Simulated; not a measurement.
Geometry optimisation: input, command and trajectory.

```yaml
crystal:
  lattice:
    - [5.8802536516, -0.0187418798, -0.0041343214]
    - [-0.0610503765, -5.8799731645, 0.003970407]
    - [-2.9236932212, 2.9353237531, -5.2273195765]
  atoms:
    - { symbol: Cu, position: [0.9946288245, 0.7535673563, 0.508030816], spin: -0.59 }
    - { symbol: Cu, position: [0.0027919615, 0.2464363859, 0.4942996809], spin: -0.59 }
    - { symbol: Cu, position: [0.5046783735, 0.7554570188, 0.5003320578], spin: -0.59 }
    - { symbol: Cu, position: [0.4994564072, 0.2544453013, 0.5019016085], spin: -0.59 }
    - { symbol: Cu, position: [0.0017577329, 0.2496276428, 0.99419695], spin: 0.59 }
    - { symbol: Cu, position: [0.9956880851, 0.7506607368, 0.9986133642], spin: 0.59 }
    - { symbol: Cu, position: [0.4964208201, 0.2522753458, 0.0034173187], spin: 0.59 }
    - { symbol: Cu, position: [0.5043577657, 0.7462565861, 0.0010828409], spin: 0.59 }
    - { symbol: O, position: [0.8776590075, 0.8794610699, 0.751611336] }
    - { symbol: O, position: [0.8712774602, 0.3807228223, 0.7461126606] }
    - { symbol: O, position: [0.3684995827, 0.3736402648, 0.7469485436] }
    - { symbol: O, position: [0.1274313106, 0.1244384979, 0.2505242052] }
    - { symbol: O, position: [0.1215693438, 0.6286417162, 0.2495097698] }
    - { symbol: O, position: [0.6262529822, 0.1284298812, 0.2532327012] }
    - { symbol: O, position: [0.6263533818, 0.621094045, 0.2491538687] }
  symmetry: { detect: false }
basis:
  ecutwfc: 420
kpoints:
  mp_grid: { grid: [3, 3, 3], shift: [0.0, 0.0, 0.0] }
hamiltonian:
  xc: pbe
  hubbard: { sites: [{ species: Cu, l: d, u_eff: 4.0 }] }
scf:
  occupations: { method: gaussian, width: 0.1 }
  lower_state_search: "off"
output:
  forces: true
  stress: true
  eigenvalues: true
  populations: true
magnetization:
  spin_polarized: true
relax:
  adjacent_minimum: "off"
  f_tol: 0.04
  max_steps: 50
  cell: { stress_tol: 0.3 }
```

```bash
dft run input.yaml --threads 4 --pin off --max-ram 9216MiB --backend cpu --events-out ev --progress --plain --runs-dir out
```

All numbers below come from DFT PBE+U, scalar-relativistic, plane waves, PAW.

Of 6 frames 6 are shown, positions in Å and forces in eV/Å; the SCF threshold varies from step to step. Steps run on the plane waves of an earlier cell, with a Pulay correction in the pressure. The basis is chosen afresh for the last frame, the zero of the energies, and at times for earlier ones too; energy and pressure can step there, also at an unchanged geometry. Where two frames share a geometry here, they differ by under 2 meV/atom and 0.3 GPa.

```xyz
15
Lattice="5.8803 -0.0187 -0.0041 -0.0611 -5.8800 0.0040 -2.9237 2.9353 -5.2273" Properties=species:S:1:pos:R:3:forces:R:3 pbc="T T T" step=1 free_energy_over_end_meV_per_atom=24.72 pressure_GPa=-1.11
Cu    4.3173   -2.9584   -2.6568    1.2090   -0.0406    0.6701
Cu   -1.4438    0.0018   -2.5829   -0.6061   -0.1027   -0.1905
Cu    1.4587   -2.9829   -2.6145   -0.8169    0.0252    0.2614
Cu    1.4540   -0.0322   -2.6247    0.0451    0.0564    0.1407
Cu   -2.9116    1.4505   -5.1960   -0.1285   -0.1863   -0.4879
Cu    2.8894   -1.5013   -5.2212    0.0814   -0.1031   -0.1727
Cu    2.8937   -1.4826   -0.0189    0.0702    0.4908    0.1054
Cu    2.9170   -4.3942   -0.0048   -0.1213   -0.7178   -0.1716
O     2.9097   -2.9814   -3.9290   -0.2899    0.0584   -0.2293
O     2.9187   -0.0649   -3.9023    0.2183    0.2080   -0.0507
O    -0.0398   -0.0114   -3.9046    0.2349    0.1055   -0.2133
O     0.0093    0.0013   -1.3096    0.0905   -0.1688    0.3308
O    -0.0530   -2.9663   -1.3023   -0.0126    0.2315   -1.3733
O     2.9343   -0.0236   -1.3258    0.0608    0.2254    1.4279
O     2.9167   -2.9324   -1.3025   -0.0349   -0.0819   -0.0469
15
Lattice="5.8697 -0.0223 -0.0081 -0.0574 -5.8796 0.0020 -2.9167 2.9351 -5.1895" Properties=species:S:1:pos:R:3:forces:R:3 pbc="T T T" step=2 free_energy_over_end_meV_per_atom=10.43 pressure_GPa=-0.60
Cu    4.3255   -2.9686   -2.6554    0.8738   -0.0229    0.4500
Cu   -1.4682   -0.0048   -2.5513   -0.3147   -0.0552   -0.1925
Cu    1.4546   -2.9783   -2.6263   -0.5674    0.0224    0.1511
Cu    1.4736   -0.0273   -2.5817   -0.1118    0.0283    0.0441
Cu   -2.9155    1.4375   -5.1969   -0.0753   -0.0139   -0.2676
Cu    2.8951   -1.4907   -5.2186    0.0505   -0.1989   -0.0368
Cu    2.8997   -1.4879    0.0152    0.0459    0.3389    0.1066
Cu    2.9038   -4.4018    0.0262   -0.0719   -0.5142   -0.1089
O     2.9085   -2.9857   -3.9381   -0.2152    0.0619    0.0191
O     2.9145   -0.0590   -3.8912    0.1771    0.1483    0.0269
O    -0.0312   -0.0146   -3.8481    0.1663    0.0715   -0.3303
O     0.0056   -0.0019   -1.3030    0.0757   -0.1261    0.2648
O    -0.0443   -2.9613   -1.3565   -0.0294    0.1530   -1.0297
O     2.9327   -0.0200   -1.2485    0.0272    0.1621    0.9726
O     2.9129   -2.9395   -1.2921   -0.0306   -0.0553   -0.0696
15
Lattice="5.8888 -0.0302 -0.0128 -0.0497 -5.8753 -0.0003 -2.9259 2.9349 -5.1400" Properties=species:S:1:pos:R:3:forces:R:3 pbc="T T T" step=3 free_energy_over_end_meV_per_atom=-0.50 pressure_GPa=-0.33
Cu    4.3922   -2.9802   -2.6449    0.0185    0.0014    0.0022
Cu   -1.4976   -0.0097   -2.5296   -0.0217   -0.0007   -0.0215
Cu    1.4414   -2.9648   -2.6379   -0.0106   -0.0001    0.0131
Cu    1.4816   -0.0254   -2.5384    0.0150    0.0027   -0.0103
Cu   -2.9398    1.4358   -5.1789   -0.0045   -0.0277    0.0110
Cu    2.9220   -1.4973   -5.1915    0.0058    0.0152    0.0193
Cu    2.9280   -1.4823    0.0573    0.0016    0.0281    0.0016
Cu    2.9034   -4.4273    0.0546    0.0001   -0.0214   -0.0017
O     2.9144   -2.9849   -3.9007   -0.0024    0.0130    0.0019
O     2.9335   -0.0444   -3.8652    0.0034   -0.0060   -0.0005
O    -0.0132   -0.0199   -3.8228    0.0089   -0.0058   -0.0023
O    -0.0043   -0.0142   -1.2871   -0.0003    0.0097    0.0015
O    -0.0257   -2.9519   -1.4375    0.0064    0.0006   -0.0366
O     2.9400   -0.0186   -1.1442   -0.0052    0.0009    0.0369
O     2.9249   -2.9499   -1.2922   -0.0148   -0.0097   -0.0145
15
Lattice="5.8720 -0.0313 -0.0060 -0.0484 -5.8763 0.0085 -2.9241 2.9438 -5.1391" Properties=species:S:1:pos:R:3:forces:R:3 pbc="T T T" step=4 free_energy_over_end_meV_per_atom=-0.73 pressure_GPa=0.22
Cu    4.3776   -2.9756   -2.6331    0.0088   -0.0023   -0.0159
Cu   -1.4968   -0.0050   -2.5305    0.0027   -0.0011    0.0252
Cu    1.4323   -2.9596   -2.6328   -0.0049   -0.0001   -0.0083
Cu    1.4765   -0.0200   -2.5282    0.0012   -0.0048   -0.0011
Cu   -2.9397    1.4444   -5.1754   -0.0001    0.0078   -0.0089
Cu    2.9118   -1.4856   -5.1771   -0.0126   -0.0042   -0.0106
Cu    2.9200   -1.4853    0.0643    0.0068   -0.0007    0.0168
Cu    2.8991   -4.4332    0.0685   -0.0015   -0.0010    0.0102
O     2.9058   -2.9715   -3.8900   -0.0074   -0.0064    0.0235
O     2.9232   -0.0336   -3.8560    0.0065    0.0011    0.0021
O    -0.0087   -0.0131   -3.8170   -0.0127   -0.0029    0.0018
O    -0.0119   -0.0129   -1.2819    0.0169    0.0039   -0.0285
O    -0.0293   -2.9518   -1.4343    0.0051    0.0070    0.0167
O     2.9288   -0.0236   -1.1321   -0.0056    0.0085   -0.0232
O     2.9067   -2.9593   -1.2831   -0.0032   -0.0047    0.0001
15
Lattice="5.8746 -0.0309 -0.0083 -0.0488 -5.8747 0.0078 -2.9231 2.9423 -5.1431" Properties=species:S:1:pos:R:3:forces:R:3 pbc="T T T" step=5 free_energy_over_end_meV_per_atom=-0.71 pressure_GPa=0.00
Cu    4.3798   -2.9748   -2.6389   -0.0032    0.0010    0.0021
Cu   -1.4950   -0.0055   -2.5301    0.0002   -0.0002   -0.0003
Cu    1.4315   -2.9588   -2.6349    0.0041   -0.0001    0.0037
Cu    1.4798   -0.0212   -2.5342   -0.0004   -0.0002   -0.0005
Cu   -2.9381    1.4457   -5.1800    0.0007    0.0005    0.0004
Cu    2.9127   -1.4849   -5.1842   -0.0001    0.0004    0.0004
Cu    2.9231   -1.4855    0.0638   -0.0013   -0.0036   -0.0025
Cu    2.8988   -4.4339    0.0670   -0.0011    0.0047   -0.0027
O     2.9039   -2.9709   -3.8940    0.0000    0.0010    0.0028
O     2.9277   -0.0331   -3.8613    0.0004    0.0001   -0.0005
O    -0.0094   -0.0160   -3.8206    0.0000   -0.0003   -0.0030
O    -0.0059   -0.0106   -1.2854    0.0004    0.0000   -0.0009
O    -0.0298   -2.9483   -1.4344    0.0002   -0.0015   -0.0023
O     2.9319   -0.0243   -1.1369    0.0014    0.0003    0.0030
O     2.9080   -2.9605   -1.2858   -0.0013   -0.0020    0.0006
15
Lattice="5.8746 -0.0309 -0.0083 -0.0488 -5.8747 0.0078 -2.9231 2.9423 -5.1431" Properties=species:S:1:pos:R:3:forces:R:3 pbc="T T T" step=6 free_energy_over_end_meV_per_atom=0.00 pressure_GPa=-0.09
Cu    4.3798   -2.9748   -2.6389   -0.0034    0.0010    0.0021
Cu   -1.4950   -0.0055   -2.5301    0.0004   -0.0002   -0.0004
Cu    1.4315   -2.9588   -2.6349    0.0042   -0.0001    0.0037
Cu    1.4798   -0.0212   -2.5342   -0.0006   -0.0002   -0.0007
Cu   -2.9381    1.4457   -5.1800    0.0007    0.0007    0.0005
Cu    2.9127   -1.4849   -5.1842   -0.0001    0.0002    0.0005
Cu    2.9231   -1.4855    0.0638   -0.0012   -0.0038   -0.0026
Cu    2.8988   -4.4339    0.0670   -0.0011    0.0048   -0.0027
O     2.9039   -2.9709   -3.8940    0.0000    0.0010    0.0028
O     2.9277   -0.0331   -3.8613    0.0005    0.0000   -0.0005
O    -0.0094   -0.0160   -3.8206    0.0001   -0.0003   -0.0030
O    -0.0059   -0.0106   -1.2854    0.0004    0.0000   -0.0009
O    -0.0298   -2.9483   -1.4344    0.0001   -0.0016   -0.0027
O     2.9319   -0.0243   -1.1369    0.0014    0.0004    0.0033
O     2.9080   -2.9605   -1.2858   -0.0014   -0.0020    0.0005
```

It took 4.5 min on 4 threads of AMD EPYC 7R43 64-Core Processor (Zen 3), with other jobs on the host, peak memory 1.2 GiB.

The state reached may not be the lowest one. The k mesh is coarse.